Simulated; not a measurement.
TiPt3:

```
CELL_PARAMETERS angstrom
3.89700 0.00000 0.00000
0.00000 3.89700 0.00000
0.00000 0.00000 3.89700
ATOMIC_POSITIONS crystal
Pt 0.50000 0.50000 0.00000
Pt 0.50000 0.00000 0.50000
Pt 0.00000 0.50000 0.50000
Ti 0.00000 0.00000 0.00000
```

Base run:

| Item | Value |
| --- | --- |
| Program | unnamed code |
| Functional | PBE |
| Potentials or basis | all-electron LAPW, scalar-relativistic |
| Cutoff | 255 eV (chosen from the basis error) |
| Basis error allowed | 0.002 eV/atom |
| k mesh | 7 × 7 × 7 |
| Occupations | fermi-dirac, width 0.05 eV |
| Spin | no spin polarisation |

Its results: pressure 10.1 GPa.

**Question.** After a change of settings the same cell gave: pressure 0.5 GPa. Which change was it?
A. functional from PBE to LDA
B. functional from PBE to PBEsol
C. functional from PBE to r2SCAN

**Answer.** B.

PBEsol binds more tightly than PBE, so the same cell stands under less pressure.

Run times: 4 timed runs behind this (inputs of 4 atoms) needed 37 to 39 s of wall time each, on 2 threads of Arm Neoverse V2. The hosts were shared with other jobs. The program was a development build.
